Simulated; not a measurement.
Computed with an electronic-structure code, DFT PBE, scalar-relativistic, plane waves, PAW. All cells share a 420 eV cutoff and Γ-centred k meshes spaced at most about 0.3 Å⁻¹ (about 0.25 or finer for metals, 2π included). No spin polarisation.

Each guess is relaxed in cell and atoms at zero pressure, on a coarse mesh first where it starts far from rest and then on a converged one. The steps can't lower the symmetry of the start, but it can rise. Energies are static (0 K, no zero-point motion).

Two unrelaxed guesses for ZrW2:

A.

```
CELL_PARAMETERS angstrom
3.02892 0.00000 0.00000
-1.51446 2.62313 0.00000
0.00000 0.00000 7.05654
ATOMIC_POSITIONS crystal
Zr 0.00000 0.00000 0.00000
W 0.33333 0.66667 0.34539
W 0.66667 0.33333 0.65461
```

B.

```
CELL_PARAMETERS angstrom
0.00000 2.92522 2.92522
2.92522 0.00000 2.92522
2.92522 2.92522 0.00000
ATOMIC_POSITIONS crystal
Zr 0.00000 0.00000 0.00000
W 0.25000 0.25000 0.25000
W 0.75000 0.75000 0.75000
```

**Question.** Which guess leads to the lower structure, and by how much?

**Answer.** A ends lower, by 1.21 eV/atom. A: P-3m1 at 18.7 Å³/atom → P-3m1 at 18.5 Å³/atom; B: Fm-3m at 16.7 Å³/atom → Fm-3m (fluorite type) at 21.0 Å³/atom. Counting all near atoms (those within 1.25 times the shortest distance at each site; a plus sign parts nearer from farther groups), the end of A has Zr 12, W 3+9 and the end of B has Zr 8, W 4+6. End of A. Conventional cell: a = 3.102 Å, c = 6.644 Å. Zr is surrounded by 6 W at 2.96 Å and 6 Zr at 3.10 Å; W has 3 W at 2.63 Å, 3 Zr at 2.96 Å and 6 W at 3.10 Å. End of B. Conventional cell: a = 6.317 Å. Around Zr lie 8 W at 2.74 Å; W has 4 Zr at 2.74 Å and 6 W at 3.16 Å.

Ends held by symmetry can be saddle points. Neither end is the lowest form computed: that has the cubic Laves (C15) type, space group Fd-3m (No. 227), is reached from a cell as deposited in COD and lies 0.55 eV/atom below the better end. Even the lowest of the cells shown lies +0.40 eV/atom against the elements. These runs have no spin–orbit coupling, which can matter for W.

Some candidate types were left out of the draw beforehand, so a known form may be missing.
